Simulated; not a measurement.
## LaAl2Ge2

The computed numbers are results of PBE with spin–orbit coupling (two-component spinors) in a plane-wave PAW code at 420 eV, 8×8×4 k-mesh, Gaussian smearing of 0.05 eV. The datasets are the program's generated set soft_2.

```yaml
crystal:
  lattice:
    - [4.32126, 0.00000, 0.00000]
    - [-2.16063, 3.74232, 0.00000]
    - [0.00000, 0.00000, 7.03370]
  atoms:
    - { symbol: La, position: [0.00000, 0.00000, 0.00000] }
    - { symbol: Al, position: [0.33333, 0.66667, 0.63825] }
    - { symbol: Al, position: [0.66667, 0.33333, 0.36175] }
    - { symbol: Ge, position: [0.33333, 0.66667, 0.26997] }
    - { symbol: Ge, position: [0.66667, 0.33333, 0.73003] }
```

The chain of runs began from a cell as deposited in COD, expanded in volume.

The cell is relaxed to zero pressure at this level.

The cell has space group P-3m1 (read at 0.01 Å). In it the stress is 0.07, 0.07, 0.10, 0.00, 0.00, 0.00 GPa and the largest force component 0.002 eV/Å. Each change below starts from this cell, without further relaxation. Stress is in GPa, positive in compression, in the order xx, yy, zz, yz, xz, xy; energies are counted from the cell above and are free energies with the smearing's entropy, which match forces and stress in a metal.

**Question.** What happens when atom 4 (Ge) is moved by 0.12 Å along y?

**Answer.** The energy changes by 56.4 meV per cell, and the force on it along the shift is -0.971 eV/Å (−F/u = 8.10 eV/Å²). Stress: -0.63, 1.25, 0.19, 0.24, 0.00, 0.00.
| atom | Fx (eV/Å) | Fy | Fz |
| --- | --- | --- | --- |
| La1 | 0.000 | 0.225 | -0.022 |
| Al2 | 0.000 | 0.006 | -0.015 |
| Al3 | 0.000 | 0.704 | 0.050 |
| Ge4 | 0.000 | -0.971 | -0.010 |
| Ge5 | 0.000 | 0.036 | -0.002 |
In a harmonic crystal the energy would rise by −½F·u = ½ × 8.10 × 0.12² eV = 58.3 meV, close to the run's value; the rest is anharmonic or numerical.

**Question.** What stress follows from an engineering strain of 2 % in yy, atoms carried along?

**Answer.** -0.75, -1.93, -0.74, -0.35, 0.00, 0.00 GPa; the energy changes by 13.4 meV per cell.
```tsv
atom	Fx (eV/Å)	Fy	Fz
La1	0.000	0.000	0.000
Al2	0.000	0.085	0.037
Al3	0.000	-0.085	-0.037
Ge4	0.000	0.082	-0.007
Ge5	0.000	-0.082	0.007
```
The change of the stress over the strain gives a clamped-atom stiffness of about 100 GPa for this component, a secant value that lies under the elastic constant in tension and over it in compression, by several per cent for each per cent of strain.
In a harmonic crystal the energy would rise by V(½Cε² − σ₀ε), with σ₀ the stress of the unstrained cell, = 13.2 meV, which matches.

Run times: 3 timed runs behind this (inputs of 5 atoms) took 40 s to 2.7 min of wall time each, on 4 threads of Arm Neoverse V1. Launch command: `dft run input.yaml --threads 4 --pin off --max-ram 8192MiB --backend cpu --events-out ev --progress --plain --runs-dir out`. The hosts were shared with other jobs. The program was a development build.
